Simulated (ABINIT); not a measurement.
# ScF3 (Pm-3m) in ABINIT: notebook, part 2 of 3

ABINIT 10.8.3 (patched build). The steps go on from the part before.

## 3. Single point, LDA

Input file run.abi:

```
pp_dirpath "./"
pseudos "Sc.LDA_PW-JTH.xml, F.LDA_PW-JTH.xml"

acell 3*1.0
rprim
     7.5824315888     0.0000000000     0.0000000000
     0.0000000000     7.5824315888     0.0000000000
     0.0000000000     0.0000000000     7.5824315888
ntypat 2
znucl 21 9
natom 4
typat 1 2 2 2
xred
     0.0000000000     0.0000000000     0.0000000000
     0.0000000000     0.0000000000     0.5000000000
     0.0000000000     0.5000000000     0.0000000000
     0.5000000000     0.0000000000     0.0000000000

ecut 23.0
pawecutdg 45.0

kptopt 1
ngkpt 6 6 6
nshiftk 1
shiftk 0.0 0.0 0.0

ixc 7

nband 20
occopt 3
tsmear 0.05 eV

nstep 100
tolvrs 1.0e-9

iomode 3
prtwf 0
prtden 0
prteig 0
prtebands 0
enunit 2
```

Potentials or basis: JTH PAW LDA v2.0.

Started as:

```
$ abinit run.abi > log 2>&1
```

run.abo:

```text
.Version 10.8.3 of ABINIT
 Symmetries : space group Pm -3 m (#221); Bravais cP (primitive cubic)
================================================================================
 Values of the parameters that define the memory need of the present run
     intxc =       0    ionmov =       0      iscf =      17    lmnmax =      18
     lnmax =       6     mgfft =      36  mpssoang =       3    mqgrid =    3001
     natom =       4  nloc_mem =       2    nspden =       1   nspinor =       1
    nsppol =       1      nsym =      48    n1xccc =       1    ntypat =       2
    occopt =       3   xclevel =       1
       mpw =        2316          nfft =       46656          nkpt =          20
 PAW method is used; the additional fine FFT grid is defined by:
   mgfftf=        48    nfftf =    110592
================================================================================
================================================================================

--------------------------------------------------------------------------------
------------- Echo of variables that govern the present computation ------------
--------------------------------------------------------------------------------
 -outvars: echo values of preprocessed input variables --------
            acell      1.0000000000E+00  1.0000000000E+00  1.0000000000E+00 Bohr
              amu      4.49559100E+01  1.89984032E+01
             ecut      2.30000000E+01 Hartree
           enunit           2
              ixc           7
         kptrlatt        6    0    0      0    6    0      0    0    6
          kptrlen      4.54945895E+01
            natom           4
            nband          20
            ngfft          36      36      36
          ngfftdg          48      48      48
             nkpt          20
            nstep         100
             nsym          48
           ntypat           2
           occopt           3
        pawecutdg      4.50000000E+01 Hartree
           prtden           0
        prtebands           0
           prteig           0
            prtwf           0
            rprim      7.5824315888E+00  0.0000000000E+00  0.0000000000E+00
                       0.0000000000E+00  7.5824315888E+00  0.0000000000E+00
                       0.0000000000E+00  0.0000000000E+00  7.5824315888E+00
          spgroup         221
           tolvrs      1.00000000E-09
           tsmear      1.83746611E-03 Hartree
            typat      1  2  2  2
           useylm           1
           xangst      0.0000000000E+00  0.0000000000E+00  0.0000000000E+00
                       0.0000000000E+00  0.0000000000E+00  2.0062249987E+00
                       0.0000000000E+00  2.0062249987E+00  0.0000000000E+00
                       2.0062249987E+00  0.0000000000E+00  0.0000000000E+00
            xcart      0.0000000000E+00  0.0000000000E+00  0.0000000000E+00
                       0.0000000000E+00  0.0000000000E+00  3.7912157944E+00
                       0.0000000000E+00  3.7912157944E+00  0.0000000000E+00
                       3.7912157944E+00  0.0000000000E+00  0.0000000000E+00
             xred      0.0000000000E+00  0.0000000000E+00  0.0000000000E+00
                       0.0000000000E+00  0.0000000000E+00  5.0000000000E-01
                       0.0000000000E+00  5.0000000000E-01  0.0000000000E+00
                       5.0000000000E-01  0.0000000000E+00  0.0000000000E+00
            znucl       21.00000    9.00000

================================================================================

 chkinp: Checking input parameters for consistency.

================================================================================
== DATASET  1 ==================================================================

[... 144 lines left out ...]

 cartesian coordinates (angstrom) at end:
    1      0.00000000000000     0.00000000000000     0.00000000000000
    2      0.00000000000000     0.00000000000000     2.00622499865095
    3      0.00000000000000     2.00622499865095     0.00000000000000
    4      2.00622499865095     0.00000000000000     0.00000000000000

 cartesian forces (hartree/bohr) at end:
    1     -0.00000000000000    -0.00000000000000    -0.00000000000000
    2     -0.00000000000000    -0.00000000000000    -0.00000000000000
    3     -0.00000000000000    -0.00000000000000    -0.00000000000000
    4     -0.00000000000000    -0.00000000000000    -0.00000000000000
 frms,max,avg= 0.0000000E+00 0.0000000E+00   0.000E+00  0.000E+00  0.000E+00 h/b

 cartesian forces (eV/Angstrom) at end:
    1     -0.00000000000000    -0.00000000000000    -0.00000000000000
    2     -0.00000000000000    -0.00000000000000    -0.00000000000000
    3     -0.00000000000000    -0.00000000000000    -0.00000000000000
    4     -0.00000000000000    -0.00000000000000    -0.00000000000000
 frms,max,avg= 0.0000000E+00 0.0000000E+00   0.000E+00  0.000E+00  0.000E+00 e/A
 length scales=  1.000000000000  1.000000000000  1.000000000000 bohr
              =  0.529177210544  0.529177210544  0.529177210544 angstroms
 Fermi (or HOMO) energy (hartree) =   0.01464   Average Vxc (hartree)=  -0.31719
 Eigenvalues (hartree) for nkpt=  20  k points:
 kpt#   1, nband= 20, wtk=  0.00463, kpt=  0.0000  0.0000  0.0000 (reduced coord)
  -1.76532   -0.99210   -0.99210   -0.99210   -0.82113   -0.81077   -0.81077   -0.16205
  -0.16205   -0.16205   -0.11948   -0.11948   -0.11948   -0.11768   -0.11768   -0.11768
   0.13024    0.13024    0.13024    0.18230
      occupation numbers for kpt#   1
   2.00000    2.00000    2.00000    2.00000    2.00000    2.00000    2.00000    2.00000
   2.00000    2.00000    2.00000    2.00000    2.00000    2.00000    2.00000    2.00000
   0.00000    0.00000    0.00000    0.00000
 prteigrs : prtvol=0 or 1, do not print more k-points.

 Fermi (or HOMO) energy (eV) =   0.39847   Average Vxc (eV)=  -8.63128
 Eigenvalues (   eV  ) for nkpt=  20  k points:
 kpt#   1, nband= 20, wtk=  0.00463, kpt=  0.0000  0.0000  0.0000 (reduced coord)
 -48.03684  -26.99638  -26.99638  -26.99638  -22.34419  -22.06204  -22.06204   -4.40964
  -4.40964   -4.40964   -3.25132   -3.25132   -3.25132   -3.20213   -3.20213   -3.20213
   3.54398    3.54398    3.54398    4.96067
 prteigrs : prtvol=0 or 1, do not print more k-points.

--- !EnergyTerms
iteration_state     : {dtset: 1, }
comment             : Components of total free energy in Hartree
kinetic             :  3.51552974327854E+01
hartree             :  4.69786758104965E+01
xc                  : -1.31344848182862E+01
Ewald energy        : -6.43578361523674E+01
psp_core            :  2.37366573338819E+00
local_psp           : -1.36934604343719E+02
PAW spherical_terms :  9.39480349504657E+00
internal            : -1.20524482842656E+02
'-kT*entropy'       :  2.50654162397076E-15
total_energy        : -1.20524482842656E+02
total_energy_eV     : -3.27963825472863E+03
...

--- !EnergyTermsDC
iteration_state     : {dtset: 1, }
comment             : '"Double-counting" decomposition of free energy'
band_energy         : -1.70168596520002E+01
Ewald energy        : -6.43578361523674E+01
psp_core            :  2.37366573338819E+00
xc_dc               : -4.30923485952738E+01
PAW spherical_terms :  1.56889670927523E+00
internal            : -1.20524481956978E+02
'-kT*entropy'       :  2.50654162397076E-15
total_energy_dc     : -1.20524481956978E+02
total_energy_dc_eV  : -3.27963823062810E+03
...

--- !EnergyTermsWithPAWCore
iteration_state     : {dtset: 1, }
comment             : 'Components of total free energy, including PAW core contributions'
Total energy        : -1.06091201363594E+03
Total energy DC     : -1.06091201275027E+03
Total energy (eV)   : -2.88688865760492E+04
Total energy DC (eV): -2.88688865519486E+04
...

 Cartesian components of stress tensor (hartree/bohr^3)
  sigma(1 1)=  1.00118562E-04  sigma(3 2)=  0.00000000E+00
  sigma(2 2)=  1.00118562E-04  sigma(3 1)=  0.00000000E+00
  sigma(3 3)=  1.00118562E-04  sigma(2 1)=  0.00000000E+00

-Cartesian components of stress tensor (GPa)         [Pressure= -2.9456E+00 GPa]
- sigma(1 1)=  2.94558979E+00  sigma(3 2)=  0.00000000E+00
- sigma(2 2)=  2.94558979E+00  sigma(3 1)=  0.00000000E+00
- sigma(3 3)=  2.94558979E+00  sigma(2 1)=  0.00000000E+00

== END DATASET(S) ==============================================================
================================================================================

 -outvars: echo values of variables after computation  --------
            acell      1.0000000000E+00  1.0000000000E+00  1.0000000000E+00 Bohr
           etotal     -1.2052448196E+02
            fcart     -0.0000000000E+00 -0.0000000000E+00 -0.0000000000E+00
                      -0.0000000000E+00 -0.0000000000E+00 -0.0000000000E+00
                      -0.0000000000E+00 -0.0000000000E+00 -0.0000000000E+00
                      -0.0000000000E+00 -0.0000000000E+00 -0.0000000000E+00
            rprim      7.5824315888E+00  0.0000000000E+00  0.0000000000E+00
                       0.0000000000E+00  7.5824315888E+00  0.0000000000E+00
                       0.0000000000E+00  0.0000000000E+00  7.5824315888E+00
           strten      1.0011856191E-04  1.0011856191E-04  1.0011856191E-04
                       0.0000000000E+00  0.0000000000E+00  0.0000000000E+00
           xangst      0.0000000000E+00  0.0000000000E+00  0.0000000000E+00
                       0.0000000000E+00  0.0000000000E+00  2.0062249987E+00
                       0.0000000000E+00  2.0062249987E+00  0.0000000000E+00
                       2.0062249987E+00  0.0000000000E+00  0.0000000000E+00
             xred      0.0000000000E+00  0.0000000000E+00  0.0000000000E+00
                       0.0000000000E+00  0.0000000000E+00  5.0000000000E-01
                       0.0000000000E+00  5.0000000000E-01  0.0000000000E+00
                       5.0000000000E-01  0.0000000000E+00  0.0000000000E+00
 Calculation completed.
```

Run time: 45 s. Hardware: 1 thread of Arm Neoverse V2, shared host; peak memory 0.11 GiB.

What came out:

* Free energy: -3279.6382 eV
* Pressure: -2.9 GPa
* Band gap on the k mesh: 6.21 eV, indirect (least direct gap 6.75 eV)

Caveat: the atomic spheres overlap. A hybrid or GW would open this gap; LDA tends to underestimate it.

(Continued in part 3 of 3.)
